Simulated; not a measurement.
# TaAgO3: a short molecular-dynamics run

A trajectory of TaAgO3, a database structure with 10 atoms that was not relaxed first: 60 steps of 3 fs under a Nosé-Hoover thermostat at 100 K.

Program: an electronic-structure code. Level of theory: DFT PBE, plane waves, PAW, scalar-relativistic, no spin polarisation. These are calculated values, not measurements.

## Step 1: The structure to begin with

The cell holds 10 atoms (Ag2O6Ta2): a = 5.609 Å, b = 5.609 Å, c = 5.657 Å, α = 119.72°, β = 90.00°, γ = 120.00°.

As a file:

```xyz
10
Lattice="5.6090 0.0000 0.0000 -2.8045 4.8576 0.0000 0.0000 -3.2384 4.6389" Properties=species:S:1:pos:R:3 pbc="T T T"
Ta    0.0000    0.0000    0.0000
Ta    2.8045   -1.6192    2.3195
O     3.1127    0.0471    3.4931
O     1.2073   -2.1854    3.4931
O     1.2890    2.1383    3.4931
O     1.5156    3.7575    1.1736
O    -0.3082    1.6663    1.1736
O     1.5972   -0.5662    1.1736
Ag    0.0000    0.0000    3.4680
Ag    2.8045    1.6192    1.1486
```

## Step 2: The run

Input file input.yaml:

```yaml
crystal:
  lattice:
    - [5.60904066, 0.0, 0.0]
    - [-2.80452033, 4.8575717, -1.4e-06]
    - [0.0, -3.2383798, 4.63890993]
  atoms:
    - { symbol: Ta, position: [0.0, 0.0, 0.0] }
    - { symbol: Ta, position: [0.5, 0.0, 0.5] }
    - { symbol: O, position: [0.8108, 0.5117, 0.753] }
    - { symbol: O, position: [0.2413, 0.0521, 0.753] }
    - { symbol: O, position: [0.7009, 0.9422, 0.753] }
    - { symbol: O, position: [0.7413, 0.9422, 0.253] }
    - { symbol: O, position: [0.2009, 0.5117, 0.253] }
    - { symbol: O, position: [0.3108, 0.0521, 0.253] }
    - { symbol: Ag, position: [0.2492, 0.4984, 0.7476] }
    - { symbol: Ag, position: [0.7492, 0.4984, 0.2476] }
kpoints:
  mp_grid: { grid: [3, 4, 3] }
magnetization:
  spin_polarized: false
scf:
  occupations: { method: cold, width: 0.15 }
hamiltonian:
  pseudopotentials: { kind: paw }
  xc: pbe
basis:
  ecutwfc: 420
md:
  timestep: 3.0
  n_steps: 60
  ensemble: nvt_nose_hoover
  temperature: 100.0
  initial_velocities: maxwell_boltzmann
  seed: 378692
```

Launch:

```
$ dft run input.yaml --threads 2 --pin off --max-ram 2560MiB --backend cpu --events-out ev --progress --plain --runs-dir out
```

The program printed, shortened:

```text
Warning: md: disabling space-group detection — thermal motion breaks the input geometry's symmetry, so no spatial operation reduces the k-mesh or symmetrises the density; time reversal is kept, so that k and −k are solved as one point where they differ and the mesh holds both, and exact [...]
Warning: RAYON_NUM_THREADS=2 ignored (pool sized by the plan → 2); use --threads N
[...]
Pseudopotentials: kind: paw
Pseudopotential: Ta, paw, valence charge 13, recommended cutoff 420 eV (normal), Ta.paw
Pseudopotential: O, paw, valence charge 6, recommended cutoff 420 eV (normal), O.paw
Pseudopotential: Ag, paw, valence charge 19, recommended cutoff 420 eV (normal), Ag.paw
Functional definition: PBE
[...]
Crystal: 10 atoms, lattice volume = 126.393 Å³
Basis set: ecut = 420 eV, 2457 PW (Γ), exchange–correlation on 80×80×80 points (8 copies of the dense FFT grid, shifted against one another)
Bands: 60, of which v1, the nominal top of the filled ones, is band 50 counted from 1 (49 counted from 0)
Symmetry: 1 space group operations
k-points: 19 of 36 (time reversal used)
[...]
SCF iter   1: F=—  HF=-38455.092841 eV  |F-HF|=—  |Δ(HF+E_count)|=         —  Δρ=1.45e-3  dr2=1.31e-3  ethr=1.77e-3  ⟨swp⟩=5.8  Hψ=4012  notcnv=0
[...]
md step     0: t =     0.00 fs  T =   100.0 K  F+E_penalty+E_count = -38455.09493563 eV  E_kin = 0.116334 eV  conserved = -38454.97860163 eV  (7 SCF iters)
[...]
md step     4: t =    12.00 fs  T =   125.4 K  F+E_penalty+E_count = -38455.12496325 eV  E_kin = 0.145842 eV  conserved = -38454.97902152 eV  (8 SCF iters)
md step     5: t =    15.00 fs  T =   132.0 K  F+E_penalty+E_count = -38455.13311846 eV  E_kin = 0.153547 eV  conserved = -38454.97933120 eV  (4 SCF iters)
```

## Step 3: The log goes on

Output, continued, shortened:

```text
md step     6: t =    18.00 fs  T =   131.8 K  F+E_penalty+E_count = -38455.13332867 eV  E_kin = 0.153377 eV  conserved = -38454.97948176 eV  (4 SCF iters)
[...]
md step    19: t =    57.00 fs  T =   109.7 K  F+E_penalty+E_count = -38455.10883806 eV  E_kin = 0.127583 eV  conserved = -38454.97941611 eV  (4 SCF iters)
[...]
md step    32: t =    96.00 fs  T =    74.8 K  F+E_penalty+E_count = -38455.06565747 eV  E_kin = 0.087066 eV  conserved = -38454.97877831 eV  (4 SCF iters)
[...]
md step    45: t =   135.00 fs  T =    72.3 K  F+E_penalty+E_count = -38455.05257024 eV  E_kin = 0.084121 eV  conserved = -38454.97833081 eV  (4 SCF iters)
[...]
md step    58: t =   174.00 fs  T =    95.9 K  F+E_penalty+E_count = -38455.05312023 eV  E_kin = 0.111550 eV  conserved = -38454.97836902 eV  (4 SCF iters)
[...]
E sigma→0 (E₀):  -38455.058997 eV
Fermi energy:    11.998171 eV
Step filling:    the computed levels leave a gap of 2.0151 eV = 13.4 smearing widths at the electron count; against every level under it full and every level over it empty, smearing changes F+E_penalty+E_count by -6.07e-23 meV and its σ→0 estimate by -5.69e-20 meV
[...]
--- Forces (eV/Å), atoms counted from 1 ---
  atom   1  Ta    -0.51165534     0.04595747    -0.16079737
  atom   2  Ta     0.25412740    -0.02021398     0.33602804
  atom   3  O     -0.45001640     0.36920611     0.19012120
  atom   4  O     -0.49257766     0.02295816    -0.03525361
  atom   5  O      0.95818167    -0.17604689     0.36708088
  atom   6  O      0.13208774    -0.00833523    -0.43826762
  atom   7  O     -0.24546424     0.12603653    -0.37702440
  atom   8  O      0.14832958    -0.20200264     0.29802421
[...]
--- MD trajectory: 60 steps, t = 0.0 → 180.0 fs ---
  final state: T = 105.5 K   F+E_penalty+E_count = -38455.05899651 eV   E_kin = 0.122692 eV
  conserved energy: peak-to-peak 1.379e-3 eV (1.379e-4 eV/atom) over 180.0 fs
```

It took 2.3 min on 2 threads of AMD EPYC 9R14 (Zen 4), shared host; peak memory 0.56 GiB.

## Step 4: Frames and traces

The trajectory, every 4 steps (energies from step 0); msd is the mean square displacement from the start, the centre of mass held:

```csv
time (fs),T (K),potential energy change (meV/atom),conserved energy change (meV/atom),msd O (Å²),msd Ag (Å²),msd Ta (Å²)
0.0,100,0.0,0.00,0.000,0.000,0.000
12.0,125,-3.0,-0.04,0.003,0.000,0.000
24.0,107,-1.0,-0.04,0.011,0.001,0.000
36.0,62,4.2,0.03,0.018,0.002,0.001
48.0,103,-0.6,-0.05,0.018,0.003,0.001
60.0,97,0.2,-0.04,0.018,0.004,0.001
72.0,71,3.2,0.02,0.021,0.006,0.002
84.0,114,-1.7,-0.07,0.028,0.006,0.003
96.0,75,2.9,-0.02,0.039,0.007,0.003
108.0,51,5.8,0.02,0.046,0.007,0.004
120.0,101,0.2,-0.07,0.046,0.007,0.005
132.0,81,3.1,-0.01,0.047,0.007,0.005
144.0,89,2.6,-0.02,0.052,0.007,0.005
156.0,113,0.7,-0.03,0.061,0.007,0.004
168.0,97,3.6,0.01,0.068,0.007,0.004
180.0,105,3.6,0.01,0.070,0.007,0.004
```

time (fs), T (K) and a bar:
```
      0.0        100 ###################
      9.0        116 ########################
     15.0        132 ##############################
     24.0        107 #####################
     30.0         73 #########
     39.0         67 #######
     48.0        103 ####################
     54.0        116 ########################
     63.0         81 ############
     69.0         66 #######
     78.0         96 #################
     87.0        114 ########################
     93.0         93 ################
    102.0         47 
    111.0         64 ######
    117.0         93 ################
    126.0        100 ###################
    132.0         81 ############
    141.0         77 ###########
    150.0        111 #######################
    156.0        113 #######################
    165.0        100 ###################
    171.0         95 #################
    180.0        105 #####################
```

## Step 5: Snapshots as a file

Extended XYZ, with forces in eV/Å:

```xyz
10
Lattice="5.609 0.000 0.000 -2.805 4.858 0.000 0.000 -3.238 4.639" Properties=species:S:1:pos:R:3:forces:R:3 pbc="T T T" time_fs=24.0 T=107 dE=-0.0100
Ta    0.012    0.009   -0.008   -0.418    0.063   -0.188
Ta    2.797   -1.606    2.306    0.456   -0.307    0.124
O     3.088    0.014    3.415   -0.035    0.546    0.463
O     1.249   -2.126    3.494   -0.402   -0.316    0.084
O     1.164    2.182    3.575    0.434    0.012   -0.219
O     1.533    3.846    1.182    0.107   -0.462   -0.067
O    -0.250    1.580    1.190   -0.015    0.322    0.039
O     1.518   -0.594    1.158   -0.059   -0.069   -0.244
Ag    0.014   -0.029    3.487   -0.066    0.119    0.006
Ag    2.800    1.604    1.164   -0.003    0.090    0.003
10
Lattice="5.609 0.000 0.000 -2.805 4.858 0.000 0.000 -3.238 4.639" Properties=species:S:1:pos:R:3:forces:R:3 pbc="T T T" time_fs=45.0 T=90 dE=0.0092
Ta    0.013    0.019   -0.020   -0.505    0.122   -0.190
Ta    2.800   -1.602    2.297    0.482   -0.270    0.104
O     3.054    0.064    3.432   -0.165    0.018   -0.295
O     1.229   -2.123    3.496   -0.223   -0.073   -0.100
O     1.125    2.243    3.582    0.457   -0.071    0.078
O     1.564    3.813    1.193   -0.547   -0.193    0.092
O    -0.209    1.584    1.230   -0.258    0.376   -0.004
O     1.453   -0.635    1.113    0.824   -0.153    0.349
Ag    0.023   -0.049    3.504   -0.091    0.196   -0.019
Ag    2.796    1.594    1.177    0.027    0.047   -0.015
10
Lattice="5.609 0.000 0.000 -2.805 4.858 0.000 0.000 -3.238 4.639" Properties=species:S:1:pos:R:3:forces:R:3 pbc="T T T" time_fs=66.0 T=70 dE=0.0337
Ta    0.003    0.031   -0.034   -0.157   -0.045    0.206
Ta    2.814   -1.603    2.290    0.076   -0.098    0.217
O     2.986    0.133    3.408    0.030   -0.494   -0.024
O     1.152   -2.146    3.490    0.527    0.158    0.071
O     1.200    2.281    3.618   -0.314    0.005    0.228
O     1.510    3.746    1.206    0.623    0.451   -0.222
O    -0.229    1.637    1.258   -0.160   -0.917   -0.061
O     1.532   -0.685    1.116   -0.499    0.592   -0.237
Ag    0.029   -0.062    3.520   -0.141    0.305   -0.090
Ag    2.793    1.587    1.189    0.016    0.042   -0.086
10
Lattice="5.609 0.000 0.000 -2.805 4.858 0.000 0.000 -3.238 4.639" Properties=species:S:1:pos:R:3:forces:R:3 pbc="T T T" time_fs=90.0 T=107 dE=-0.0087
Ta   -0.011    0.043   -0.045    0.461   -0.177    0.192
Ta    2.832   -1.608    2.285   -0.246    0.014   -0.249
O     2.920    0.075    3.366    0.190    0.277    0.297
O     1.209   -2.135    3.490   -0.177   -0.202    0.077
O     1.176    2.337    3.677   -0.167   -0.067   -0.434
O     1.565    3.756    1.189   -0.209   -0.310    0.131
O    -0.286    1.517    1.306    0.256    0.412    0.209
O     1.541   -0.621    1.081    0.075   -0.315   -0.113
Ag    0.029   -0.062    3.534   -0.149    0.258   -0.073
Ag    2.790    1.580    1.199   -0.033    0.109   -0.036
10
Lattice="5.609 0.000 0.000 -2.805 4.858 0.000 0.000 -3.238 4.639" Properties=species:S:1:pos:R:3:forces:R:3 pbc="T T T" time_fs=114.0 T=80 dE=0.0255
Ta   -0.012    0.049   -0.049    0.360   -0.167    0.209
Ta    2.843   -1.612    2.273   -0.401    0.136   -0.214
O     2.905    0.085    3.403   -0.042   -0.045   -0.262
O     1.211   -2.165    3.513   -0.373    0.292   -0.175
O     1.127    2.358    3.649    0.567   -0.244    0.282
O     1.584    3.703    1.194   -0.402   -0.025    0.134
O    -0.278    1.474    1.391    0.047    0.345   -0.265
O     1.550   -0.629    1.010    0.302   -0.455    0.409
Ag    0.021   -0.049    3.545   -0.094    0.134   -0.078
Ag    2.786    1.579    1.207    0.037    0.031   -0.040
10
Lattice="5.609 0.000 0.000 -2.805 4.858 0.000 0.000 -3.238 4.639" Properties=species:S:1:pos:R:3:forces:R:3 pbc="T T T" time_fs=135.0 T=72 dE=0.0424
Ta   -0.005    0.051   -0.047    0.050   -0.319    0.183
Ta    2.842   -1.613    2.259   -0.556    0.012    0.584
O     2.895    0.104    3.397    0.175   -0.332   -0.017
O     1.120   -2.133    3.503    0.550    0.154    0.017
O     1.210    2.312    3.683   -0.517    0.112    0.129
O     1.533    3.653    1.216    0.879    0.523   -0.322
O    -0.249    1.507    1.401    0.051   -0.715   -0.166
O     1.609   -0.743    1.025   -0.580    0.402   -0.140
Ag    0.010   -0.031    3.551   -0.116    0.196   -0.159
Ag    2.783    1.579    1.213    0.064   -0.034   -0.110
10
Lattice="5.609 0.000 0.000 -2.805 4.858 0.000 0.000 -3.238 4.639" Properties=species:S:1:pos:R:3:forces:R:3 pbc="T T T" time_fs=156.0 T=113 dE=0.0067
Ta    0.004    0.045   -0.041   -0.128   -0.119   -0.205
Ta    2.831   -1.614    2.254    0.260    0.078    0.245
O     2.928    0.043    3.367    0.225    0.177   -0.094
O     1.150   -2.070    3.488    0.222   -0.586    0.119
O     1.182    2.290    3.735   -0.310    0.092   -0.427
O     1.617    3.699    1.201   -0.653   -0.297    0.399
O    -0.198    1.421    1.384    0.222    0.443    0.276
O     1.569   -0.789    1.025    0.219    0.088   -0.133
Ag   -0.006   -0.005    3.551   -0.084    0.116   -0.120
Ag    2.783    1.578    1.215    0.028    0.008   -0.060
10
Lattice="5.609 0.000 0.000 -2.805 4.858 0.000 0.000 -3.238 4.639" Properties=species:S:1:pos:R:3:forces:R:3 pbc="T T T" time_fs=180.0 T=105 dE=0.0359
Ta    0.011    0.035   -0.039   -0.512    0.046   -0.161
Ta    2.824   -1.613    2.257    0.254   -0.020    0.336
O     3.015    0.048    3.326   -0.450    0.369    0.190
O     1.220   -2.158    3.515   -0.493    0.023   -0.035
O     1.108    2.273    3.715    0.958   -0.176    0.367
O     1.590    3.699    1.247    0.132   -0.008   -0.438
O    -0.084    1.402    1.399   -0.245    0.126   -0.377
O     1.554   -0.810    0.981    0.148   -0.202    0.298
Ag   -0.029    0.032    3.545    0.114   -0.158   -0.105
Ag    2.785    1.578    1.213    0.093    0.000   -0.075
```

## Step 6: Outcome

| quantity | value |
| --- | --- |
| length | 60 steps of 3 fs |
| temperature, first and last step | 100 and 105 K |
| temperature, second half | mean 89 K, from 44 to 115 K |
| potential energy, second half | +3 meV/atom from the start |
| largest change of the conserved energy | 0.09 meV/atom |
| mean square displacement, second half | O 0.053, Ag 0.007, Ta 0.004 Å² |

What this shows: Against a set 100 K the second half averages 89 K with a spread of 20 K (in equilibrium 10 atoms would scatter by about 27 K, over a far longer run). The conserved energy strays from its start by at most 0.09 meV/atom, 0.9 % of the mean kinetic energy, so a step of 3 fs is short enough over this time. The farthest move is 0.41 Å, against a mean nearest distance of 2.0 Å at the start: no atom has changed site so far. Averages from a run of 180 fs with 10 atoms are rough. The k-mesh is coarse for this cell.
